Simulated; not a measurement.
Input of a run:

File input.yaml:

```yaml
crystal:
  lattice:
    - [-3.1825, 3.1825, 2.7285]
    - [3.1825, -3.1825, 2.7285]
    - [3.1825, 3.1825, -2.7285]
  atoms:
    - { symbol: Sn, position: [0.842, 0.658, 0.5] }
    - { symbol: Sn, position: [0.342, 0.842, 0.184] }
    - { symbol: Sn, position: [0.158, 0.342, 0.5] }
    - { symbol: Sn, position: [0.658, 0.158, 0.816] }
    - { symbol: Co, position: [0.75, 0.75, 0.0], spin: 4.0 }
    - { symbol: Co, position: [0.25, 0.25, 0.0], spin: 4.0 }
hamiltonian:
  xc: pbesol
  pseudopotentials: { kind: paw }
magnetization:
  spin_polarized: true
  initial_magnetization: 8.0
  spin_locking: { lock_magnetization: hard }
kpoints:
  mp_grid: { grid: [6, 6, 6] }
scf:
  occupations: { method: fermi_dirac, width: 0.05 }
  lower_state_search: "off"
output:
  forces: true
  stress: true
  eigenvalues: true
```

Potentials or basis: built-in PAW.

The run is started by

```bash
$ dft run input.yaml --threads 2 --pin off --max-ram 5632MiB --backend cpu --events-out ev --progress --plain --runs-dir out
```

Problem. What does it give for the largest force?

Solution. 0.641 eV/Å.

Problem. Predict the pressure.

Solution. 12.9 GPa.

Forces in eV/Å, atoms in the order of the input:
```
Sn   0.453 -0.453  0.000
Sn  -0.453 -0.453  0.000
Sn  -0.453  0.453  0.000
Sn   0.453  0.453  0.000
Co   0.000  0.000  0.000
Co   0.000  0.000  0.000
```

Caveat: the total moment is fixed, so each spin has its own Fermi level; the PAW data sets come from PBE, with cores solved anew for the run's functional, which leaves a small shift of forces and pressure; the thresholds are loose for stress.

Timing: the PBEsol single point behind this (6 atoms in its input) took 30 s (wall time) on 2 threads of Arm Neoverse N1, with a peak memory of 0.59 GiB. The host was shared, and the program was a development build.
